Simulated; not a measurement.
# NiO$_{2}$: an elastic constant from a strain scan

Level of theory: DFT r2SCAN, scalar-relativistic, plane waves, PAW. The runs took a 500 eV cutoff, a Γ-centred 12×12×6 mesh and Gaussian smearing (0.05 eV). No spin polarisation. A magnetic state may lie lower. Energies are free energies at this smearing, counted from the undisturbed cell; pressure is positive in compression.

The undisturbed cell (relaxed at this level; it needn't be the usual structure):

```
Ni O
1.0
     2.77624    0.00000    0.00000
    -1.38812    2.40429    0.00000
     0.00000    0.00000    4.60700
Ni O
1 2
Direct
  0.00000 0.00000 0.50000
  0.66667 0.33333 0.70390
  0.33333 0.66667 0.29610
```

The cell holds layers and no dispersion correction was added, so their binding is poorly described.

The cell is strained by ε times the Voigt pattern (0, 0, 0, 1, 0, 0) (xx, yy, zz, yz, xz, xy; engineering shear) with fractional coordinates fixed. The cell holds 3 atoms in V0 = 30.75 Å³. The stress column is τ = (1/V0) dE/dε, got from the stress tensor σ (compression positive) at each point as −det(1 + εP) σ : P(1 + εP)⁻¹, with P the pattern as a tensor.

| ε | ΔE (meV/atom) | τ (GPa) |
| --- | --- | --- |
| -0.0150 | 1.088 | -2.257 |
| -0.0100 | 0.486 | -1.510 |
| 0.0000 | 0.000 | 0.000 |
| 0.0050 | 0.121 | 0.764 |
| 0.0100 | 0.490 | 1.534 |
| 0.0150 | 1.105 | 2.309 |
| 0.0200 | ? | ? |

**Question.** Which combination of elastic constants does this scan measure, and how large is it?

**Answer.** For small ε, τ = τ0 + Kε with K = pᵀCp, which for this pattern is C44 in the Cartesian frame shown. The parabola through τ at ε = -0.0100, 0 and 0.0050 has slope K = 152 GPa at zero. The energies per cell, E = NΔE, of the same two points give K = 2[E(ε₊)/ε₊ − E(ε₋)/ε₋]/[(ε₊ − ε₋)V0] = 152 GPa, in agreement. These are clamped-ion values.

**Question.** Predict the withheld row at ε = 0.0200 from the harmonic law, and compare.

**Answer.** ΔE = V0(τ0 ε + Kε²/2)/N = 1.947 meV/atom and τ = 3.04 GPa. The calculation gives 1.968 meV/atom and 3.09 GPa, a miss of 1.1 % of the harmonic energy, so the harmonic law still holds here.

Forces appear on the atoms along this scan, and letting them relax would lower the energy and soften the response.

Cost: 8 runs of about 5.7 core-minutes in all, on AMD EPYC (Zen 3) (shared hosts).